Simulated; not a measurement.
PRu2: the relaxed cell by functional

The starting cell is an entry of the Crystallography Open Database (1963):

```
P Ru
1.0
     5.90200    0.00000    0.00000
     0.00000    3.85900    0.00000
     0.00000    0.00000    6.89600
P Ru
4 8
Direct
  0.75450 0.75000 0.11350
  0.24550 0.25000 0.88650
  0.74550 0.25000 0.61350
  0.25450 0.75000 0.38650
  0.14150 0.75000 0.07360
  0.85850 0.25000 0.92640
  0.35850 0.25000 0.57360
  0.64150 0.75000 0.42640
  0.52200 0.75000 0.84140
  0.47800 0.25000 0.15860
  0.97800 0.25000 0.34140
  0.02200 0.75000 0.65860
```

Atoms and cell were relaxed at zero pressure with plane-wave PAW DFT (one set of PAW datasets, made under PBE, for all functionals; 420 eV, r2SCAN 500 eV; 5×7×4 Γ-centred mesh, fermi-dirac occupations of width 0.100 eV; no spin polarisation, no spin-orbit coupling, no dispersion correction), keeping the symmetry (Pnma, No. 62).

Which functional gives the smallest cell, and how wide is the spread?

The relaxed conventional cells:

```json
{"functional": "LDA", "a (Å)": "5.811", "b (Å)": "3.822", "c (Å)": "6.858", "volume (Å³/atom)": "12.69", "formation energy (eV/atom)": "-0.448"}
{"functional": "PBEsol", "a (Å)": "5.846", "b (Å)": "3.843", "c (Å)": "6.894", "volume (Å³/atom)": "12.91", "formation energy (eV/atom)": "-0.453"}
{"functional": "PBE", "a (Å)": "5.907", "b (Å)": "3.889", "c (Å)": "6.965", "volume (Å³/atom)": "13.34", "formation energy (eV/atom)": "-0.406"}
{"functional": "r2SCAN", "a (Å)": "5.873", "b (Å)": "3.864", "c (Å)": "6.950", "volume (Å³/atom)": "13.14", "formation energy (eV/atom)": "-0.441"}
{"functional": "the entry", "a (Å)": "5.902", "b (Å)": "3.859", "c (Å)": "6.896", "volume (Å³/atom)": "13.09", "formation energy (eV/atom)": "–"}
```

LDA gives the smallest volume and PBE the largest, 5.1 % more, the usual order, since LDA overbinds and PBE's gradient terms loosen the lattice. Against the entry's volume: LDA -3.0 %, PBEsol -1.4 %, PBE +1.9 %, r2SCAN +0.4 %. No verdict is drawn from this: the entry is old or was flagged in a check, so the entry may be off as well as the functionals. The formation energies span 0.05 eV an atom, lowest under PBEsol.

Caveats: each relaxation keeps the start's symmetry, so a distorted cell may lie lower; computed cells are at 0 K with fixed nuclei, while the entry holds thermal expansion, often some tenths of a per cent in volume and more in soft crystals; formation energies are at zero smearing against the elements' usual phases under the same functional, gases as free molecules, uncorrected.

Run times: 5 timed runs behind this (inputs of 12 atoms) needed 62 s to 1.9 min of wall time each (median 66 s), on 4 threads of Intel Xeon Platinum 8375C (Ice Lake). Launch command: `dft run input.yaml --threads 4 --pin off --max-ram 10240MiB --backend cpu --events-out ev --progress --plain --runs-dir out`. The hosts were shared with other jobs. The program was a development build.
